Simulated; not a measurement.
**All-electron card of Sr$_{2}$Fe$_{2}$S$_{2}$OF$_{2}$**

```
Sr Fe S O F
1.0
    -2.02000    2.02000    8.99900
     2.02000   -2.02000    8.99900
     2.02000    2.02000   -8.99900
Sr Fe S O F
2 2 2 1 2
Cartesian
  0.0000 0.0000 12.0767
  0.0000 0.0000 5.9213
  2.0200 0.0000 0.0000
  0.0000 2.0200 0.0000
  0.0000 0.0000 1.6884
  0.0000 0.0000 16.3096
  0.0000 0.0000 8.9990
  2.0200 0.0000 4.4995
  0.0000 2.0200 4.4995
```

Atom numbers follow the list: Sr1, Sr2, Fe3, Fe4, S5, S6, O7, F8, F9.

Conventional cell: a = 4.040 Å, b = 4.040 Å, c = 17.998 Å, α = 90.00°, β = 90.00°, γ = 90.00°. Sr (atom 1) has 4 F at 2.47 Å as nearest neighbours. Around Fe (atom 3) lie 2 O at 2.02 Å. S (atom 5) has 4 Fe at 2.63 Å as nearest neighbours. Around O (atom 7) lie 4 Fe at 2.02 Å. F (atom 8) has 4 Sr at 2.47 Å as nearest neighbours.

The structure is an experimental refinement, used without relaxation.

Semilocal functionals without U often leave such compounds metallic or with too small a gap, and the real magnetic order may differ.

Other magnetic orders may lie lower; this is the state that the run reached.

All numbers are computed: DFT, PBE, all-electron LAPW, scalar-relativistic; DFT, PBE, PAW with the program's default frozen-core files, scalar-relativistic; DFT, PBE, all-electron PAW with datasets made for the crystal, scalar-relativistic.

For LAPW: a Γ-centred 10×10×10 k mesh, Fermi–Dirac smearing of 0.03 eV, basis error target 1 meV/atom, spin-polarised from start moments Fe3 3, Fe4 3 μB. PAW takes a cutoff of 420 eV at this cell. The crystal-made all-electron datasets (AE datasets) take a cutoff of 400 eV at this cell. The runs share mesh, smearing and spin set-up. Values come from LAPW unless marked.

```yaml
Löwdin_charges_with_0.75_e_of_the_cell_spilling_out_of_the_atomic_basis_so_their_sizes_and_signs_hang_on_that_basis: Sr1 1.68, Fe3 0.99, S5 -1.01, O7 -1.03, F8 -0.77 e
Moment_of_the_cell: 7.86 μB
Stress_xx_yy_zz_compression_positive: -0.03, -0.03, 0.86 GPa
Bader_charges_from_the_PAW_run: Sr1 +1.60, Fe3 +1.09, S5 -1.21, O7 -1.29, F8 -0.84 e
Band_gap: none at this level of theory (metallic, semimetallic, or a small gap that the functional closes)
Largest_force: 0.00342 Ha/bohr on S6
Pressure_at_this_cell: 0.26 GPa
Moments_in_the_spheres: Sr1 0.01, Fe3 3.38, S5 0.19, O7 0.27, F8 0.00 μB
Volume_per_atom: 16.32 Å³
```

Give the computed value. Density of states at the Fermi level (0.2 eV bin).

3.77 states/eV per cell.

Predict this quantity. Contact hyperfine fields (crystal-made datasets).

Sr1 3.0, Fe3 -20.5, S5 13.8, O7 16.7, F8 0.4 T, core polarisation included, positive along the moment of the spin-up electrons.

Cost: 3 timed runs behind this (inputs of 9 atoms) took 52 s to 7.5 min of wall time each, on 4 threads of AMD EPYC 9R14 (Zen 4). Launch command: `dft run input.yaml --threads 4 --pin off --max-ram 16384MiB --backend cpu --events-out ev --progress --plain --runs-dir out`. The hosts were shared, and the program was a development build.
